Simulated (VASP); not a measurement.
LiZn8O8 (a cell with a defect), 17 atoms in the cell. The cell holds a defect, 17 atoms: a = 5.293 Å, b = 6.559 Å, c = 6.559 Å, α = 120.00°, β = 90.00°, γ = 90.00°.  The cell isn't the ideal one: Li interstitial, charge +0, atoms relaxed at the host's cell.

| Property | Result |
| --- | --- |
| Program | VASP 6.6.1 |
| Task | single point |
| Functional | PBE |
| Potentials or basis | VASP PAW PBE potentials, release 64 (Zn, O, Li_sv) |
| Cutoff | 520 eV |
| k mesh | 1 × 1 × 1 |
| Occupations | gaussian, width 0.01 eV |
| Spin | collinear spin, typed start |
| Starting moments | [0.1, 0.0, 0.1, 0.1, 0.1, 0.1, 0.0, 0.1, 0.0, 0.0, 0.0, 0.0, 0.1, 0.1, 0.0, 0.1, 0.1] μB |
| Dipole correction | no |
| Further INCAR settings | LREAL = Auto; ALGO = Fast; EDIFF = 1e-07; NBANDS = 92 |

Potentials or basis: VASP PAW PBE potentials, release 64 (Zn, O, Li_sv).

Command:

```console
$ cat potpaw_PBE.64/Zn/POTCAR potpaw_PBE.64/O/POTCAR potpaw_PBE.64/Li_sv/POTCAR > POTCAR
$ mpirun -np 1 vasp_gam > vasp.out
```

Hardware: 1 thread of Intel(R) Xeon(R) Platinum 8488C (Sapphire Rapids) (shared host).

Task: Estimate the wall time of this run.

Result: Wall time 4.6 min on 1 thread of Intel(R) Xeon(R) Platinum 8488C (Sapphire Rapids) (shared host), peak memory 0.38 GiB. Counts: scf iterations 36, k points 1.
